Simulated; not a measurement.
The system is BeSe.

```xyz
2
Lattice="0.0000 2.5350 2.5350 2.5350 0.0000 2.5350 2.5350 2.5350 0.0000" Properties=species:S:1:pos:R:3 pbc="T T T"
Se    3.8025    3.8025    3.8025
Be    0.0000    0.0000    0.0000
```

| Property | Result |
| --- | --- |
| Program | unnamed code |
| Task | single point |
| Functional | PBE |
| Potentials or basis | all-electron LAPW, scalar-relativistic |
| Cutoff | 258 eV (chosen from the basis error) |
| Basis error allowed | 0.001 eV/atom |
| k mesh | 9 × 9 × 9 |
| Occupations | fermi-dirac, width 0.05 eV |
| Spin | no spin polarisation |

On this cell: pressure 5.4 GPa; largest force zero by symmetry; band gap on the k mesh 2.62 eV, indirect (least direct gap 4.70 eV).

The same run follows on a disturbed copy (atoms moved at random, drawn with an rms of 0.05 Å):

```
Se Be
1.0
     0.00000    2.53500    2.53500
     2.53500    0.00000    2.53500
     2.53500    2.53500    0.00000
Se Be
1 1
Direct
  0.74713 0.76402 0.73614
  0.00080 0.99373 0.99861
```

Question: What changes?

Answer: The energy moves by +7.7 meV/atom; pressure 5.5 GPa; largest force 0.486 eV/Å; band gap on the k mesh 2.38 eV, indirect (least direct gap 4.45 eV).

Forces in eV/Å, atoms in the order of the input:
```
Se  -0.121  0.327 -0.338
Be   0.121 -0.327  0.338
```

Stress tensor (GPa, compression positive):
```
 5.54  1.11 -1.07
 1.11  5.49  0.39
-1.07  0.39  5.48
```

Caveats: an odd mesh through Γ misses points on the zone boundary, where band edges often lie.

Timing: of two timed runs behind this (PBE single point; inputs of 2 atoms), the shorter took 3.5 s of wall time and the longer 33 s, on one thread of Intel Xeon 6975P-C (Granite Rapids). Launch command: `dft run input.yaml --threads 1 --pin off --max-ram 3072MiB --backend cpu --events-out ev --progress --plain --runs-dir out`. The hosts were shared, and the program was a development build.
